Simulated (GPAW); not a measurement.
Crystal: Sb.

```
CELL_PARAMETERS angstrom
-1.87134 1.87134 1.87134
1.87134 -1.87134 1.87134
1.87134 1.87134 -1.87134
ATOMIC_POSITIONS crystal
Sb 0.00000 0.00000 0.00000
```

This isn't the form of Sb at room conditions, which is rhombohedral.

```yaml
Program: GPAW 26.7.0
Task: relaxation of cell and atoms
Functional: PBEsol
Dispersion: D4
Potentials_or_basis: PAW data sets generated in the run's folder for this functional
Cutoff: 600 eV
Basis: pw
k_mesh: 10 × 10 × 10
Occupations: fermi-dirac, width 0.05 eV
Spin: no spin polarisation
```

At the start: pressure -2.4 GPa; volume 26.21 Å³/atom.

Task: Where does the relaxation end?

Result: Over 3 steps the energy falls by 6.7 meV/atom and the volume is 25.28 Å³/atom (-3.5 %); space group Im-3m (No. 229, to 0.05 Å).

The path:
```
step  energy change (eV)  largest force (eV/Å)  pressure (GPa)  volume (Å³)
   1              0.0000                0.0000           -2.38        26.21
   2             -0.0049                0.0000           -1.30        25.78
   3             -0.0067                0.0000            0.05        25.28
```

Final structure:
```
Sb
1.0
    -1.84897    1.84897    1.84897
     1.84897   -1.84897    1.84897
     1.84897    1.84897   -1.84897
Sb
1
Direct
  0.00000 0.00000 0.00000
```

Caveat: the real-space grid changes only in steps as the cell moves; pairwise dispersion overbinds metals, which lowers pressure and volume.

Run time: the PBEsol+D4 cell relaxation behind this took 32 s (wall time) on one thread of Arm Neoverse V1. The host was shared with other jobs.
